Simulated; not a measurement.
**SiC (P6_3mc) under several functionals**

**Measured values to compare with.**

A printed reference work, textbook reports, for a bulk crystal of SiC at 300 K: lattice constant a 3.0806 Å; lattice constant c 15.1173 Å.

Plane-wave DFT with scalar-relativistic PAW potentials. The same structure was relaxed (cell and atoms, symmetry kept) in separate runs at each level. No spin polarisation.

| level | cutoff (eV) | k mesh | V (Å³/atom) | a (Å) | c (Å) | gap (eV) |
| --- | --- | --- | --- | --- | --- | --- |
| PBE+D3(BJ) | 420 | 12×12×2 | 10.277 | 3.073 | 15.079 | 2.03 |
| r2SCAN | 500 | 12×12×2 | 10.332 | 3.078 | 15.106 | 2.39 |
| PBE | 420 | 12×12×2 | 10.498 | 3.095 | 15.186 | 2.02 |

Problem. Where does PBEsol (420 eV, k mesh 12×12×2) fall?

Solution. V (Å³/atom) 10.336, a (Å) 3.079, c (Å) 15.107, gap (eV) 1.92. Its volume is between those of r2SCAN and PBE. The usual order of volumes, PBEsol < PBE, holds here (10.336, 10.498 Å³/atom). As a rule PBEsol, built on the gradient expansion of slowly varying densities, lies between LDA and PBE; PBE's stronger gradient term for exchange weakens bonds. Adding D3 to PBE changes the volume by -2.1 %; the term is attractive, so it pulls cells in. r2SCAN lies 1.6 % under PBE in volume. Each gap belongs to its own cell, so it mixes the functional's effect with that of the volume; gaps are the least found on the k mesh or on a band path.

For PBE: Measured lattice constant a of SiC: 3.0806 Å (300 K; a printed reference work, textbook). This calculation gives 3.095 Å (+0.5 %). A measured lattice constant c of SiC is 15.1173 Å (300 K; a printed reference work, textbook); the calculated 15.186 Å misses it by +0.5 %. The calculations are for 0 K without zero-point motion.

Wall times with 12 atoms in the input: PBEsol cell relaxation, 31 s; PBE cell relaxation, 46 s; r2SCAN cell relaxation, 48 s; PBE+D3(BJ) cell relaxation, 61 s. They ran on 2 threads of Intel Xeon Platinum 8488C (Sapphire Rapids). Launch command: `dft run input.yaml --threads 2 --pin off --max-ram 5120MiB --backend cpu --events-out ev --progress --plain --runs-dir out`. The times give a sense of scale, and aren't a controlled comparison. The hosts were shared, and the program was a development build.
